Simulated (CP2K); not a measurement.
Crystal: NaCrO2.

```xyz
4
Lattice="2.9908 0.0000 0.0000 1.4954 2.5901 0.0000 -1.4954 -0.8634 5.2541" Properties=species:S:1:pos:R:3 pbc="T T T"
Cr    0.0000    0.0000    0.0000
Na    1.4954    0.8634    2.6271
O     2.9908    1.7267    1.0425
O     0.0000    0.0000    4.2116
```

The cell is a database's computed one.

Program: CP2K 2026.2. Alike in all runs: task band structure; spin collinear, ferromagnetic start; cell as given; k mesh 10 × 10 × 10.

**Question.** Order these runs on this cell by their pressure, lowest first.
A. level r2SCAN; potentials or basis POTENTIAL_UZH Cr GTH-SCAN-q14, Na GTH-SCAN-q9, O GTH-SCAN-q6; TZVP-MOLOPT-SCAN-GTH basis; smearing fermi-dirac 0.1 eV; EPS_DEFAULT 1.0E-9; points a segment of the path (NPOINTS) 8; bands added on the path 6; CUTOFF of the grids 1400 Ry
B. level LDA; potentials or basis GTH_POTENTIALS Cr GTH-PADE-q14, Na GTH-PADE-q9, O GTH-PADE-q6; TZVP-MOLOPT-SR-GTH, TZVP-MOLOPT-PBE-GTH basis; smearing fermi-dirac 0.0259 eV; EPS_DEFAULT 1.0E-9; points a segment of the path (NPOINTS) 10; bands added on the path 4; CUTOFF of the grids 1350 Ry
C. level PBEsol; potentials or basis GTH_POTENTIALS Cr GTH-PBE-q14; POTENTIAL_UZH Na GTH-PBE-q9, O GTH-PBE-q6; TZVP-MOLOPT-SR-GTH, TZVP-MOLOPT-PBE-GTH basis; smearing fermi-dirac 0.01 eV; EPS_DEFAULT 1.0E-10; points a segment of the path (NPOINTS) 10; bands added on the path 6; CUTOFF of the grids 1350 Ry

**Answer.** B (-7.3 GPa), C (-0.5 GPa), A (3.3 GPa).

Caveats: the basis of atomic orbitals isn't converged, which shifts pressures, moduli and gaps; a cell with one magnetic atom can't hold antiferromagnetic order, which such compounds often take; the potentials were made for another functional, which shifts forces and pressure (some runs).

Wall-clock times with 4 atoms in the input: LDA band structure, 2.9 min; PBEsol band structure, 3.7 min; r2SCAN band structure, 5.1 min. They ran on 3 MPI ranks of Intel Xeon Platinum 8375C (Ice Lake). Launch command: `OMP_NUM_THREADS=1 mpirun -n 3 cp2k.psmp -i nacro2_bands.inp -o nacro2_bands.out`. Each time covers all that its run computed. The hosts were shared with other jobs.
